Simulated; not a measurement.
The system is NiO2.

```
Ni O
1.0
     2.79878    0.00000    0.00000
    -1.39939    2.42382    0.00000
     0.00000    0.00000    4.61827
Ni O
1 2
Direct
  0.00000 0.00000 0.50000
  0.33333 0.66667 0.29396
  0.66667 0.33333 0.70604
```

The cell comes from a database or a generator and needn't be the stable form of this composition.

Base run:

```yaml
Program: an electronic-structure code
Functional: PBE
Potentials_or_basis: built-in PAW
Cutoff: "420 eV (not typed: the program's choice for these potentials)"
k_mesh: 8 × 8 × 5
Occupations: fermi-dirac, width 0.05 eV
Spin: collinear spin, ferromagnetic start
Starting_moments: "[1.0, 0.0, 0.0] μB"
```

Its results: band gap on the k mesh 1.02 eV, indirect (least direct gap 1.25 eV); pressure 2.9 GPa; net moment 0.00 μB per cell; largest force 0.041 eV/Å.

Q: The run is repeated on the same cell with these changes: functional from PBE to RPBE. What comes out?

A: Band gap on the k mesh 1.07 eV, indirect (least direct gap 1.29 eV); pressure 8.0 GPa; net moment 0.00 μB per cell; largest force 0.209 eV/Å.

RPBE binds less tightly than PBE, so the same cell stands under more pressure.

Caveats: the starting moments weren't kept; the PAW data sets come from PBE, with cores solved anew for the run's functional, which leaves a small shift of forces and pressure (some runs).

A k mesh can miss the band edges.

Wall time of the runs with 3 atoms in the input: PBE band structure, 5 s; RPBE band structure, 5.3 s. They ran on 2 threads of Arm Neoverse V1. Launch command: `dft run input.yaml --threads 2 --pin off --max-ram 5632MiB --backend cpu --events-out ev --progress --plain --runs-dir out`. This isn't a like-for-like benchmark. The hosts were shared, and the program was a development build.
